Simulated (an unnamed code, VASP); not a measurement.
## Fe: VASP beside the unnamed code

```
Fe
1.0
     2.43416    0.00000    0.00000
    -1.21708    2.10804    0.00000
     0.00000    0.00000    3.84193
Fe
2
Cartesian
  1.2171 0.7027 2.8815
  0.0000 1.4054 0.9605
```

Alike in both runs: task single point; functional PBEsol; k mesh 10 × 10 × 5; occupations fermi-dirac, width 0.05 eV; no spin polarisation; Hubbard terms Fe d U = 4.0 eV.

```csv
,VASP,unnamed code
version,VASP 6.6.1,unnamed code
potentials or method,"VASP PAW PBE potentials, release 64 (Fe), cutoff 520 eV","all-electron LAPW, scalar-relativistic"
```

The unnamed code gave:

* gap on the k mesh at the Fermi level (eV): none
* pressure (GPa): -5.1
* largest component of the traceless stress (GPa): 2.34

Estimate VASP's values.

gap on the k mesh at the Fermi level (eV): none; pressure (GPa): -13.3; largest component of the traceless stress (GPa): 2.76.

The programs project onto different local orbitals, so the same U acts differently. A gap of «none» marks a metal or a gap that the smearing closes. The unnamed code ran all-electron here, so the differences hold the error of VASP's frozen core and of both bases.

Caveats: the run has no spin polarisation; U without spin polarisation on a metal has little footing; the U is typed as a test and isn't derived for this compound; the PAW data sets were made with another functional, which shifts forces and pressure a little (VASP); the k mesh is thin for a metal, which can move the energy by tens of meV per atom (unnamed code); U is the effective U less J, on atomic orbitals that reach past the spheres (unnamed code). Spin polarisation is off, so any magnetic state and its effect on volume and gap are missing.

Run times:

- unnamed code: 6.7 s of wall time on 2 threads of an Arm Neoverse V1, started by `dft run input.yaml --threads 2 --pin off --max-ram 6144MiB --backend cpu --events-out ev --progress --plain --runs-dir out`.

Each time is that of a single run on a shared host, so it is rough. A run may also have computed things that aren't shown. The unnamed code was a development build.
